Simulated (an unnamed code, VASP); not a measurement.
HBr in VASP and in the unnamed code

```
CELL_PARAMETERS angstrom
3.06000 -2.72000 0.00000
3.06000 2.72000 0.00000
0.00000 0.00000 5.61400
ATOMIC_POSITIONS crystal
H 0.92500 0.07500 0.82100
H 0.07500 0.92500 0.32100
Br 0.75000 0.25000 0.00000
Br 0.25000 0.75000 0.50000
```

Alike in both runs: task single point; functional PBE; dispersion D3(BJ); k mesh 4 × 4 × 4; occupations gaussian, width 0.1 eV; no spin polarisation.

|  | VASP | unnamed code |
| --- | --- | --- |
| version | VASP 6.6.1 | unnamed code |
| potentials or method | VASP PAW PBE potentials, release 64 (H, Br) | scalar-relativistic, plane waves, PAW |
| plane-wave cutoff (eV) | 520 | 420 |
| valence electrons in the cell | 16 | 16 |

```tsv
	VASP	unnamed code	unnamed code less VASP
gap on the k mesh at the Fermi level (eV)	4.77	4.77	+0.001
least direct gap on the mesh (eV)	4.77	4.77	+0.001
pressure (GPa)	2.6	2.6	+0.01
largest component of the traceless stress (GPa)	2.51	2.49	-0.029
rms of the force components (eV/Å)	0.989	0.978	-0.0112
```

Atom by atom the forces differ by 0.011 eV/Å (rms over components). The functional is the same, so the differences come from potentials, cutoffs and numerics.

Caveats: forces of over 1 eV/Å show positions far from the minimum, so gaps and moduli don't describe the material at rest.

Time and hardware:

|  | VASP | unnamed code |
| --- | --- | --- |
| wall time | not given | 2.9 s |
| run on | 1 core | 1 thread |
| processor | Intel Xeon Platinum 8259CL (Skylake/Cascade Lake) | Arm Neoverse V1 |
| launch command | `mpirun -np 1 vasp_std > vasp.out` | `dft run input.yaml --threads 1 --pin off --max-ram 2560MiB --backend cpu --events-out ev --progress --plain --runs-dir out` |

Each run was timed once on a host shared with other jobs, which can slow it. A run may also have computed things that aren't shown. The unnamed code was a development build. These times show the scale of the cost.
